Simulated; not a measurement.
Input and command of a calculation (plane waves; scalar-relativistic PAW potentials unless the input names others):

```yaml
crystal:
  lattice:
    - [5.5737868834, 0.0, 0.0]
    - [-2.7868934417, 4.8270410363, 0.0]
    - [0.0, 0.0, 5.9548072926]
  atoms:
    - { symbol: Cd, position: [0.3333333333, 0.6666666667, 0.25], spin: 2.0 }
    - { symbol: Cd, position: [0.6666666667, 0.3333333333, 0.75] }
    - { symbol: H, position: [0.3333333333, 0.6666666667, 0.533461836] }
    - { symbol: H, position: [0.6666666667, 0.3333333333, 0.466538164] }
    - { symbol: H, position: [0.6666666667, 0.3333333333, 0.033461836] }
    - { symbol: H, position: [0.3333333333, 0.6666666667, 0.966538164] }
basis:
  ecutwfc: 420
kpoints:
  mp_grid: { grid: [6, 6, 4] }
hamiltonian:
  xc: pbe
scf:
  occupations: { method: gaussian, width: 0.02 }
  max_iter: 75
output:
  forces: true
  eigenvalues: true
  stress: true
```

```bash
dft run input.yaml --threads 2 --pin off --max-ram 5120MiB --backend cpu --events-out ev --progress --plain --runs-dir out
```

Task: What will the program do with this input?

Result: The program refuses it, because of a moment without spin polarisation (crystal.atoms[0].spin: not typed → 2.0). Without that key it is accepted.

Abridged log:
```
Error: inconsistent input (magnetization.spin_polarized): false but per-atom `spin:`, `per_species`, `initial_magnetization`, `magnetic_field`, or `spin_locking` is set
```